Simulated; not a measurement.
# HgO, a database entry at a rescaled volume

```
CELL_PARAMETERS angstrom
6.62115 0.00000 0.00000
0.00000 5.52769 0.00000
0.00000 0.00000 3.52630
ATOMIC_POSITIONS crystal
Hg 0.11360 0.25000 0.24560
Hg 0.38640 0.75000 0.74560
Hg 0.61360 0.25000 0.25440
Hg 0.88640 0.75000 0.75440
O 0.35920 0.25000 0.59550
O 0.14080 0.75000 0.09550
O 0.85920 0.25000 0.90450
O 0.64080 0.75000 0.40450
```

Method: PBE, no spin polarisation; PAW, plane waves to 420 eV, 4×5×7 Γ-centred mesh, methfessel-paxton occupations (width 0.0234 eV), atoms fixed.

Question: What do density and ELF say about some of the short contacts?

Answer: Hg–O at 2.04 Å: least valence density 0.83 e/Å³ and ELF 0.25 there. These are pseudo-fields; inside the PAW spheres they differ from the all-electron ones.

Question: Is the cell too large or too small?

Answer: The pressure is 4.4 GPa (compression positive), so with the atoms held at these fractions the cell would first expand.

Question: What is the formation energy?

Answer: -0.28 eV an atom against the elements' usual phases (free molecules for gases, crystals otherwise, with no correction for O₂ or N₂), so it is bound against them; other compounds may still compete. Relaxing would lower it.

Question: Which element gives electrons and which takes them?

Answer: Bader charges in e: Hg +0.91, O -0.91. In the mean Hg gives up most and O takes most.

Question: Where is the largest force?

Answer: The largest is on O5 (and as large on other atoms): 0.26 eV/Å, components (0.25, 0.00, -0.07). It makes 127° with the line to a nearest neighbour, Hg1 at 2.04 Å.

Question: Metal or insulator? Give the gap.

Answer: The gap is 1.24 eV, indirect (the least direct gap found is 1.58 eV). A semilocal functional usually gives too small a gap.

Question: Which orbitals make up the band edges?

Answer: Within 0.7 eV of the edges, the states project mainly on O p (80 %) and Hg d (15 %) below the gap and on O p (46 %), Hg s (26 %) and Hg d (18 %) above it.

Origin: a database entry at a rescaled volume. Caveats: no spin-orbit coupling, which can shift this gap by tenths of an eV.

Timing: the run behind this (8 atoms in its input) needed 88 s (wall time) on one thread (processor not recorded). The program was a development build.
